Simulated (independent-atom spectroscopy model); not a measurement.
**X-ray fluorescence of LiYO₂**

Material: LiYO₂, density 4.122 g/cm³ (from a cell in the Crystallography Open Database). Calculated with the Sherman equation for a thick sample under monochromatic light: primary fluorescence only, ideal detector. Only a fixed set of main lines is modelled (Kα, Kβ; from Sc Lℓ, Lη, Lα, Lβ1-4,6,15, Lγ1-3; from Gd Mα and Mβ, which are rough), and Siegbahn partners within 80 eV are merged at their weighted mean. Lines under 1 keV or 0.3 % are left out.

Input settings:

```yaml
task: "xrf"
elements: ["Li", "Y", "O"]
counts: [1, 1, 2]
density: 4.122   # g/cm^3
photon_energy: 17.479   # keV
incidence_angle: 30   # deg
take_off_angle: 60   # deg
```

Conditions: 17.479 keV photons, incidence 30°, take-off 60° from the surface.

```
energy (keV)  assignment  relative intensity  depth (μm)
       1.922     Y Lα1,2                0.55         2.4
      14.933     Y Kα1,2               100.0          16
      16.734     Y Kβ1,3                16.7          16
      17.013       Y Kβ2                 2.3          16
```

The depth is the 1/e sampling depth of each line in this geometry.

No peak is listed for Li, O: its lines are not excited, lie outside the range or fall under the cut.
